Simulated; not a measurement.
## MgO: the effect of functional

MgO:

```
CELL_PARAMETERS angstrom
3.37266 0.00000 0.00000
-1.68633 2.92081 0.00000
0.00000 0.00000 5.08061
ATOMIC_POSITIONS crystal
Mg 0.66667 0.33333 0.50216
Mg 0.33333 0.66667 0.00216
O 0.66667 0.33333 0.90244
O 0.33333 0.66667 0.40244
```

Measurements of this composition are mostly on another form, of space group No. 225.

The cell isn't the ideal one: volume scaled by 1.06.

Alike in all runs:

```yaml
Program: an electronic-structure code
Task: single point
Potentials_or_basis: all-electron LAPW, scalar-relativistic
Basis_error_allowed: 0.002 eV/atom
k_mesh: 9 × 9 × 6
Occupations: fermi-dirac, width 0.05 eV
Spin: no spin polarisation
```

One run gave: gap on the mesh 3.05 eV; pressure -10.0 GPa; largest force 0.09 eV/Å. Which functional did it use?
A. r2SCAN
B. PBEsol
C. LDA

C.

```tsv
functional	cutoff	gap on the mesh (eV)	pressure (GPa)	largest force (eV/Å)
LDA	318 eV (chosen from the basis error)	3.05	-10.0	0.09
PBEsol	318 eV (chosen from the basis error)	3.04	-6.0	0.06
r2SCAN	319 eV (chosen from the basis error)	3.82	-7.1	0.08
```

Caveats: an odd mesh through Γ misses points on the zone boundary, where band edges often lie.

Wall-clock times with 4 atoms in the input: PBEsol single point, 12 s; LDA single point, 12 s; r2SCAN single point, 12 s. They ran on 2 threads of AMD EPYC 7R43 (Zen 3). This isn't a like-for-like benchmark. The hosts were shared, so the times are rough. The program was a development build.
